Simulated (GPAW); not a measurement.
Runs of GPAW 26.7.0 on SnSe2. It takes space group P-3m1 (No. 164, trigonal). Conventional cell: a = 3.811 Å, b = 3.811 Å, c = 6.136 Å, α = 90.00°, β = 90.00°, γ = 120.00°. Around Sn (site symmetry -3m) lie 6 Se at 2.68 Å. Se (site symmetry 3m) is surrounded by 3 Sn at 2.68 Å. 

```csv
task,level,potentials or basis,spin,cell,k mesh,cutoff (eV),maxiter,optimizer,fmax,max steps,band path,mesh quality,gap on the mesh (eV),pressure (GPa),largest force (eV/Å)
relaxation of cell and atoms,SOGGA,"PAW data sets generated in the run's folder for this functional, pw",off,relaxed,6 × 6 × 3,600,150,BFGS,0.05 eV/Å,60,-,not flagged,0.62,-0.2,0.02
band structure,r4SCAN,"GPAW PAW data sets (gpaw-data 1.2.1), pw","SOC, no magnetisation",as given,6 × 6 × 3,600,150,-,-,-,"GMKGALHA,LM,KH",not flagged,0.96,3.3,0.48
band structure,TASK,"GPAW PAW data sets (gpaw-data 1.2.1), pw","SOC, no magnetisation",as given,6 × 6 × 3,600,150,-,-,-,"GMKGALHA,LM,KH",not flagged,1.44,8.4,0.37
single point,PBEsol0,"GPAW PAW data sets (gpaw-data 1.2.1), pw",off,as given,3 × 3 × 2,450,60,-,-,-,-,coarse,2.52,-,0.06
one-shot levels of the hybrid HSE06,LDA,"the program's PAW data sets (release 1.2.1) made for this functional, pw",off,as given,5 × 5 × 3,500,150,-,-,-,-,coarse,0.66,(c),0.40
single point,HSE06,"GPAW PAW data sets (gpaw-data 1.2.1), pw",off,as given,3 × 3 × 2,450,60,-,-,-,-,coarse,1.88,-,(a)
band structure,vdW-DF-cx,"GPAW PAW data sets (gpaw-data 1.2.1), pw","SOC, no magnetisation",as given,6 × 6 × 3,600,150,-,-,-,"GMKGALHA,LM,KH",not flagged,(b),-,0.81
```

Alike in all rows: smearing fermi-dirac 0.05 eV.

Problem. Fill in the values left out.

Solution. (a) 0.29; (b) 0.68; (c) 0.4.

Caveats: some runs use coarse meshes; the PAW data sets were made with another functional, which shifts forces and pressure a little (some runs); spin-orbit coupling is left out, which moves the levels of the heavy elements (some runs); an odd mesh through Γ misses points on the zone boundary, where band edges often lie (some runs); spin-orbit coupling was added after a scalar SCF, so levels and gaps hold it while energy, forces, pressure and moments don't (some runs); this program's spin-orbit splittings come out too wide for heavy elements (some runs); exact exchange converges slowly with the k mesh, and this mesh is small (some runs); the real-space grid changes only in steps as the cell moves (some runs).

A k mesh can miss the band edges, and rows without SOC leave out spin-orbit coupling on Se, Sn.

Runs at the PBE level aren't shown here.

Cost: 7 timed runs behind this (inputs of 3 atoms) took 97 s to 12 min of wall time each (median 4.3 min), on one thread of Arm Neoverse V2 or Intel Xeon 6975P-C (Granite Rapids). For example: vdW-DF-cx band structure, 97 s; SOGGA cell relaxation, 1.8 min; r4SCAN band structure, 3.9 min; TASK band structure, 4.9 min; HSE06 single point, 11 min; PBEsol0 single point, 12 min. Each time covers all that its run computed. The hosts were shared with other jobs.
